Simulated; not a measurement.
Input and command of a plane-wave DFT calculation:

```yaml
crystal:
  lattice:
    - [-3.1452826441, 0.0, 0.0]
    - [-1.5726413221, -2.7238946718, 0.0]
    - [-1.2581130576, 0.0, 10.19378746]
  atoms:
    - { symbol: Al, position: [-0.138952754, 0.0, 0.347381885] }
    - { symbol: Al, position: [-0.338952754, 0.0, 0.847381885] }
    - { symbol: Ga, position: [0.6281318247, 0.6666666667, 0.096337105] }
    - { symbol: Ga, position: [0.4281318247, 0.6666666667, 0.596337105] }
    - { symbol: "N", position: [0.3052059387, 0.6666666667, 0.90365182] }
    - { symbol: "N", position: [0.5052059387, 0.6666666667, 0.40365182] }
    - { symbol: "N", position: [-0.064731678, 0.0, 0.161829195] }
    - { symbol: "N", position: [-0.264731678, 0.0, 0.661829195] }
basis:
  ecutwfc: 420
kpoints:
  mp_grid: { grid: [8, 8, 3] }
hamiltonian:
  xc: lda
scf:
  occupations: { method: gaussian, width: 0.05 }
output:
  forces: true
  stress: true
  eigenvalues: true
```

```bash
dft run input.yaml --threads 2 --pin off --max-ram 5120MiB --backend cpu --events-out ev --progress --plain --runs-dir out
```

Processor: AMD EPYC 7R43 64-Core Processor (Zen 3), 2 threads, on a host shared with other jobs.

Question: How long does it run, and how much memory does it take?

Answer: About 15 s on 2 threads of AMD EPYC 7R43 64-Core Processor (Zen 3), with other jobs on the host, peak memory 0.5 GiB. It solves 34 bands at 98 k points (the mesh reduced by the symmetry that the task leaves, which can be less than the crystal's) with about 1693 plane waves, in 7 SCF iterations.
